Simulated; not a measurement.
Strain and the gap of SiO2 (P3_221)

SiO2 (P3_221) from a database of computed structures, relaxed with r2SCAN. It is trigonal, P3_221 (No. 154); conventional cell a = 4.919 Å, c = 5.415 Å, 12.61 Å³ an atom. Si is surrounded by 4 O at 1.61–1.62 Å; O is surrounded by 2 Si at 1.61–1.62 Å.

The axes x, y and z are those of this cell:
```
CELL_PARAMETERS angstrom
4.91932 0.00000 0.00000
-2.45966 4.26026 0.00000
0.00000 0.00000 5.41528
ATOMIC_POSITIONS crystal
Si 0.00000 0.46884 0.33333
Si 0.53116 0.53116 0.00000
Si 0.46884 0.00000 0.66667
O 0.14389 0.73078 0.54891
O 0.58689 0.85611 0.88224
O 0.26922 0.41311 0.21557
O 0.41311 0.26922 0.78443
O 0.85611 0.58689 0.11776
O 0.73078 0.14389 0.45109
```

Unstrained: With PBE the valence top lies at K and the conduction bottom at Γ, 5.947 eV higher; the smallest vertical gap, at Γ–A (0.10 of the way from Γ), is 6.232 eV. With r2SCAN the valence top lies at K and the conduction bottom at Γ, 6.601 eV higher; the smallest vertical gap, at Γ–A (0.10 of the way from Γ), is 6.886 eV. HSE06 gives an indirect gap of 7.785 eV, from K to Γ; the least direct gap is 8.081 eV at Γ–A (0.10 of the way from Γ). Meshes: PBE 6×6×6, r2SCAN 6×6×6, HSE06 6×6×4. Strains are changes of length per length. After each strain the atoms were relaxed again with r2SCAN within the symmetry that the strain leaves, so tilts or polar shifts that break it weren't tested; points keep the names that they have in the unstrained zone. Calculated for a static, non-magnetic cell.

Changes of the least gap in eV (an overlap counts as a negative gap):
```
                                                      strain  volume change (%)  space group     PBE  r2SCAN   HSE06  energy rise, r2SCAN (meV/atom)
epitaxial -3.0 % in the xy plane, free normal strain +0.80 %               -5.2       P3_221  +0.166  +0.197  +0.191                             7.1
epitaxial -2.0 % in the xy plane, free normal strain +0.51 %               -3.5       P3_221  +0.111  +0.132  +0.128                             3.1
epitaxial -1.0 % in the xy plane, free normal strain +0.26 %               -1.7       P3_221  +0.055  +0.066  +0.064                             0.8
epitaxial +1.0 % in the xy plane, free normal strain -0.19 %               +1.8       P3_221  -0.058  -0.068  -0.066                             0.7
epitaxial +2.0 % in the xy plane, free normal strain -0.41 %               +3.6       P3_221  -0.116  -0.136  -0.131                             2.7
epitaxial +3.0 % in the xy plane, free normal strain -0.59 %               +5.5       P3_221  -0.174  -0.204  -0.197                             6.0
```

Epitaxial -3.0 % in the xy plane, free normal strain +0.80 %. HSE06: the gap goes from 7.785 to 7.976 eV (+0.191 eV). Stress change with r2SCAN, compression positive: xx +3.16, yy +3.16, zz -0.02 GPa.

Epitaxial -2.0 % in the xy plane, free normal strain +0.51 %. HSE06: the gap goes from 7.785 to 7.913 eV (+0.128 eV). Stress change with r2SCAN, compression positive: xx +2.01, yy +2.01, zz -0.01 GPa.

Epitaxial -1.0 % in the xy plane, free normal strain +0.26 %. HSE06: the gap goes from 7.785 to 7.849 eV (+0.064 eV). Stress change with r2SCAN, compression positive: xx +0.96, yy +0.96, zz -0.03 GPa.

Epitaxial +1.0 % in the xy plane, free normal strain -0.19 %. HSE06: the gap goes from 7.785 to 7.719 eV (-0.066 eV). Stress change with r2SCAN, compression positive: xx -0.89, yy -0.89, zz -0.03 GPa.

Epitaxial +2.0 % in the xy plane, free normal strain -0.41 %. HSE06: the gap goes from 7.785 to 7.654 eV (-0.131 eV). Stress change with r2SCAN, compression positive: xx -1.70, yy -1.70, zz -0.02 GPa.

Epitaxial +3.0 % in the xy plane, free normal strain -0.59 %. HSE06: the gap goes from 7.785 to 7.588 eV (-0.197 eV). Stress change with r2SCAN, compression positive: xx -2.43, yy -2.43, zz -0.02 GPa.

The meshes of the hybrids are coarse, so their gaps aren't converged to the digits shown.

Wall-clock times with 9 atoms in the input: PBE single point (7 runs), 4.5 to 5.9 s each on 2 threads; r2SCAN single point (7 runs), 10 to 13 s each on 2 threads; HSE06 single point (7 runs), 49 to 63 s each on one NVIDIA H100 GPU, with 2 threads. They ran on 2 threads of AMD EPYC 7R13 (Zen 3), plus one NVIDIA H100 GPU for 7 of the runs. The times give a sense of scale, and aren't a controlled comparison. The hosts were shared, so the times are rough. The program was a development build.
